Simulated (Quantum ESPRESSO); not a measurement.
Runs of Quantum ESPRESSO 7.5 on MnPt. It takes space group P4/mmm (No. 123, tetragonal). The conventional cell has a = 2.830 Å, b = 2.830 Å, c = 3.660 Å, α = 90.00°, β = 90.00°, γ = 90.00°. Around Pt (site symmetry 4/mmm) lie 8 Mn at 2.71 Å and 4 Pt at 2.83 Å. Mn (site symmetry 4/mmm) is surrounded by 8 Pt at 2.71 Å and 4 Mn at 2.83 Å. 

| task | level | potentials or basis | spin | cell | k mesh | cutoff (eV) | form of the LDA correlation | most ionic steps | forc conv thr | etot conv thr | ion dynamics | mesh quality | gap on the mesh (eV) | pressure (GPa) | moment (μB) |
| --- | --- | --- | --- | --- | --- | --- | --- | --- | --- | --- | --- | --- | --- | --- | --- |
| relaxation of cell and atoms | LDA | PseudoDojo 0.4.1 SR LDA standard | collinear, ferromagnetic start | relaxed to 0.3 kbar | 6 × 6 × 5 | 1306 | PW92 | 40 | 0.0004 Ry/bohr | 1e-05 Ry | bfgs | coarse | none | 0.0 | (a) |
| relaxation of cell and atoms | PBE+D3(BJ) | PseudoDojo 0.4.1 SR PBE standard | collinear, ferromagnetic start | relaxed to 0.3 kbar | 6 × 6 × 5 | 1306 | - | 40 | 0.0004 Ry/bohr | 1e-05 Ry | bfgs | coarse | none | 0.0 | 4.17 |
| band structure | PBE | JTH 2.0 PBE | collinear, ferromagnetic start | as given | 9 × 9 × 7 | 490 | - | - | - | - | - | not flagged | none | - | 4.17 |
| band structure | AM05 | PseudoDojo 0.4 FR PBE standard | non-collinear, ferromagnetic start, SOC | as given | 6 × 6 × 5 | 1306 | - | - | - | - | - | coarse | none | -6.6 | 4.07 |

Alike in all rows: smearing fermi-dirac 0.05 eV.

Fill in the values left out.

(a) 3.78.

Caveats: some runs use coarse meshes; pairwise dispersion overbinds metals, which lowers pressure and volume (some runs); the cutoff is low for these files, which shifts pressure and relaxed volume (some runs); the cutoff lies well under what these potentials need, so the values aren't converged (some runs); some levels on the path didn't converge (some runs); spin-orbit coupling is left out, which moves the levels of the heavy elements (some runs); the potentials were made for another functional, which shifts forces and pressure (some runs); non-collinear GGA energies in this program can be off by tens of meV an atom and hang on the start (some runs).

A k mesh can miss the band edges, and rows without SOC leave out spin-orbit coupling on Pt.

A gap of «none» marks a metal or a gap under the smearing width.

The runs don't all hold the same shells in valence.

Wall time of the runs with 2 atoms in the input: PBE band structure, 71 s; AM05 band structure with spin-orbit coupling, 4.8 min; PBE+D3(BJ) cell relaxation, 5.2 min; LDA cell relaxation, 6.1 min. They ran on one thread of AMD EPYC 7B13 (Zen 3). Launch command of the longest: `OMP_NUM_THREADS=1 pw.x -in pw.in > pw.out`. The times give a sense of scale, and aren't a controlled comparison. The hosts were shared, so the times are rough.
